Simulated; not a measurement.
## CdTe: moving Cd off its site

CdTe, F-43m, a = 6.410 Å (as given, not relaxed at this level: 3.2 GPa). The program: r2SCAN, PAW, 500 eV, Γ-centred 8×8×8 mesh on 2 atoms, Gaussian smearing 0.05 eV; no spin polarisation.

```yaml
crystal:
  lattice:
    - [0.00000, 3.20500, 3.20500]
    - [3.20500, 0.00000, 3.20500]
    - [3.20500, 3.20500, 0.00000]
  atoms:
    - { symbol: Cd, position: [0.00000, 0.00000, 0.00000] }
    - { symbol: Te, position: [0.75000, 0.75000, 0.75000] }
```

Atom 1 (Cd) moves by x along the unit vector (0.707, 0.707, 0.000), with its periodic images; all else is held. y is the free energy of the cell over the start, F the force along the path summed over the moved atoms. Symmetry makes y even in x.

```tsv
x (Å)	y (meV)	F (eV/Å)
-0.5000	746.2	3.37
-0.2500	168.3	1.40
0.0000	0.0	0.00
0.0625	10.2	-0.33
0.1250	40.9	-0.66
0.1875	93.1	-1.01
0.3125	268.3	-1.81
0.3750	395.9	-2.28
0.4375	?	?
```

**Question.** Fit y = c2 x² + c4 x⁴ to the energies of the other rows, give the force constant, and predict energy and force of the missing row.

**Answer.** Least squares on the rows shown. y = 2595.7 x² + 1556.5 x⁴. The force constant is 2 c2 = 5.19 eV/Å², for the cell as given, at 3.2 GPa (for all images moving together, not for a lone atom). With two atoms in a cubic cell this is the optical mode at Γ without the LO field: ω = 521.5 √(2 c2/μ) = 154 cm⁻¹ for μ = 59.76 u. The force −dy/dx at the missing row is -2.79 eV/Å (computed -2.79). At x = 0.4375 the fit asked for gives 553.9 meV. The run gave 554.0 meV, so the fit is 0.1 meV too low, within twice the rms miss on the fitted rows (0.05 meV).

The energy rises on both sides of the ideal site, and faster than a parabola at large displacement, so Cd shows no tendency to go off-centre along this path. This fits tetrahedral sp³ bonding around a cation with a filled d shell and no lone pair to gain from a lopsided environment. Along this direction Cd approaches one Te neighbour and recedes equally from another. The odd terms of the two bonds cancel, while the steepening repulsion in the shortened bond probably outweighs the softening of the stretched one, which gives the positive quartic term.

The frequency of 154 cm⁻¹ lies somewhat above the known transverse optical mode of CdTe at ambient pressure. The compressed cell is the likely main cause, since shorter bonds stiffen this mode. The harmonic constant holds for any direction of displacement because the site is tetrahedral, but the quartic coefficient does not, and along a bond a cubic term would appear that this path cannot reveal.

Cost: 9 of the runs behind this (r2SCAN single point; inputs of 2 atoms) needed 25 to 37 s of wall time each (median 31 s), on one thread of Intel Xeon at 2.5 GHz (Skylake/Cascade Lake) or virtual AMD Turin (Zen 5). Launch command: `dft run input.yaml --threads 1 --pin off --max-ram 2560MiB --backend cpu --events-out ev --progress --plain --runs-dir out`. The hosts were shared with other jobs. The program was a development build.
